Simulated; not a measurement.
HfIr₃: pressure against volume

HfIr₃, Pm-3m, a = 3.924 Å. The structure is a COD entry; whether it is the stable form wasn't checked. The program: PBEsol, PAW, 420 eV, Γ-centred 12×12×12 mesh on 4 atoms, Gaussian smearing 0.10 eV; no spin polarisation. Symmetry fixes shape and atoms, so the cell is only scaled; pressure is positive in compression.

| V (Å³/atom) | P (GPa) |
| --- | --- |
| 13.289 | 52.80 |
| 13.742 | 36.04 |
| 14.195 | 21.92 |
| 14.648 | ? |
| 15.101 | 0.00 |
| 15.555 | -8.44 |
| 16.008 | -15.54 |
| 16.612 | -23.26 |

Q: Take V0 = 15.101 Å³/atom, fit the third-order Birch–Murnaghan form to the other rows, and predict the missing pressure.

A: With the Eulerian strain f = ½[(V0/V)^(2/3) − 1] and y = P/[3f(1 + 2f)^(5/2)], the form is the line y = B0 + 1.5 B0 (B0′ − 4) f. Rows (f, y): 0.04448, 319.8; 0.03244, 316.5; 0.02105, 313.1; -0.00978, 302.2; -0.01907, 299.4; -0.03080, 295.1. Means f = 0.006387, y = 307.68; Σ(Δf)² = 0.004637, ΣΔfΔy = 1.538; the slope is their ratio. y = 305.6 + 331.7 f GPa, so B0 = 305.6 GPa and B0′ = 4 + 2 × (331.7)/(3 × 305.6) = 4.72. At V = 14.648, f = 0.01026, y = 309.00 and P = 10.01 GPa. The run gave 10.02 GPa, so the fit is 0.01 GPa too low, within the rms miss on the fitted rows (0.04 GPa).

Spin–orbit coupling is left out, which can shift energies with elements as heavy as these.

Wall times with 4 atoms in the input, where recorded: PBEsol single point (7 runs), 9.2 to 16 s each; PBEsol cell relaxation, 50 s. They ran on one thread of Arm Neoverse V1 or Arm Neoverse V2. Launch command: `dft run input.yaml --threads 1 --pin off --max-ram 2560MiB --backend cpu --events-out ev --progress --plain --runs-dir out`. This isn't a like-for-like benchmark. The hosts were shared, and the program was a development build.
